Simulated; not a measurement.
# Where the states of SnP lie

```xyz
2
Lattice="0.0000 2.7793 2.7793 2.7793 0.0000 2.7793 2.7793 2.7793 0.0000" Properties=species:S:1:pos:R:3 pbc="T T T"
Sn    2.7793    2.7793    2.7793
P     0.0000    0.0000    0.0000
```

Conventional cell: a = 5.559 Å, b = 5.559 Å, c = 5.559 Å, α = 90.00°, β = 90.00°, γ = 90.00°. Sn (atom 1) is surrounded by 6 P at 2.78 Å. P (atom 2) is surrounded by 6 Sn at 2.78 Å.

The cell is the one relaxed in the Materials Project (mp-475), not relaxed further here; entries there can be hypothetical.

Spin–orbit coupling is left out, though it moves levels of the heavy atoms by tenths of an eV or more.

Level of theory: DFT, PBEsol, all-electron LAPW, scalar-relativistic.

Sampling and basis: a Γ-centred 10×10×10 k mesh, Fermi–Dirac smearing of 0.05 eV, basis error target 0.5 meV/atom, no spin polarisation.

States per eV and cell, averaged over 0.6 eV, from -10.0 to 1.8 eV, with energies (bin centres) from the Fermi level; empty bins are left out. 

```csv
E (eV),total
-9.8,0.15
-8.6,0.16
-8.0,0.71
-7.4,0.92
-6.8,0.60
-6.2,0.46
-5.6,0.52
-5.0,0.63
-4.4,0.77
-3.8,1.06
-3.2,1.21
-2.6,1.18
-2.0,1.19
-1.4,1.23
-0.8,0.59
-0.2,0.75
0.4,0.95
1.0,0.39
1.6,0.48
```

The run behind this (2 atoms in its input) took 13 s (wall time) on one thread of AMD EPYC 7R43 (Zen 3), with a peak memory of 0.37 GiB. Launch command: `dft run input.yaml --threads 1 --pin off --max-ram 2048MiB --backend cpu --events-out ev --progress --plain --runs-dir out`. The host was shared, and the program was a development build.
